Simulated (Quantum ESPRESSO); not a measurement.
The system is CrBr2.

```
Br Cr
1.0
     3.74467   -1.83106    0.00000
     3.74467    1.83106    0.00000
    -0.72685    0.00000    6.46595
Br Cr
2 1
Cartesian
  2.0956 0.0000 4.9579
  4.6669 0.0000 1.5080
  0.0000 0.0000 0.0000
```

The cell is a database's computed one.

Base run:

* Program: Quantum ESPRESSO 7.5
* Functional: LDA
* Potentials or basis: GBRV 1.5 LDA
* Cutoff: 612 eV
* Density cutoff: 4898 eV
* k mesh: 8 × 8 × 4
* Occupations: fermi-dirac, width 0.05 eV
* Spin: collinear spin, ferromagnetic start
* Starting moments: [0.0, 0.0, 3.0] μB

Its results: band gap on the k mesh 0.26 eV, indirect (least direct gap 0.47 eV); pressure -4.1 GPa; net moment 4.00 μB per cell; site moments Br -0.01; Cr +3.49 μB; largest force 0.556 eV/Å.

Problem. The run is repeated on the same cell with these changes: functional from LDA to PBEsol; potentials or basis from GBRV 1.5 LDA to GBRV 1.5 PBEsol. What comes out?

Solution. Band gap on the k mesh 0.39 eV, indirect (least direct gap 0.60 eV); pressure -2.3 GPa; net moment 4.00 μB per cell; site moments Br -0.02; Cr +3.51 μB; largest force 0.381 eV/Å.

Caveats: this functional lacks dispersion, which binds the layers, so the pressure and a relaxed spacing across them are unreliable (some runs).

A k mesh can miss the band edges.

Wall times with 3 atoms in the input: PBEsol single point, 2.8 min; LDA band structure, 2.9 min. They ran on 2 MPI ranks of Arm Neoverse V2. The times give a sense of scale, and aren't a controlled comparison. The hosts were shared with other jobs.
